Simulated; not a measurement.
**Compressing BaAu$_{2}$**

The calculation used DFT r2SCAN, scalar-relativistic, plane waves, PAW. Run with 500 eV cutoff, 12×12×10 k-mesh, Gaussian smearing of 0.10 eV, no spin polarisation.

Reference structure (relaxed):

```yaml
crystal:
  lattice:
    - [4.83778, 0.00000, 0.00000]
    - [-2.41889, 4.18964, 0.00000]
    - [0.00000, 0.00000, 4.20172]
  atoms:
    - { symbol: Ba, position: [0.00000, 0.00000, 0.00000] }
    - { symbol: Au, position: [0.33333, 0.66667, 0.50000] }
    - { symbol: Au, position: [0.66667, 0.33333, 0.50000] }
```

Cell and atoms are relaxed at each pressure within the symmetry of the start, at zero temperature, so transitions that lower the symmetry aren't seen. The k-mesh given is that at zero pressure and may differ at others. a, b and c are the lengths of the cell vectors above.

Spin–orbit coupling is left out, which can shift energies with elements as heavy as these.

Pressures computed: -3, 3, 8, 15, 30, 60 GPa.

Q: At which pressure does the cell have a = 4.898, b = 4.898 and c = 4.415 Å?

A: About -3 GPa, where V/V0 = 1.077.

Cost: 7 of the runs behind this (inputs of 3 atoms) took 3.1 to 4.6 min of wall time each (median 3.4 min), on one thread of Arm Neoverse V1 or Arm Neoverse V2. Of these: r2SCAN cell relaxation, 3.1 min. The hosts were shared, so the times are rough. The program was a development build.
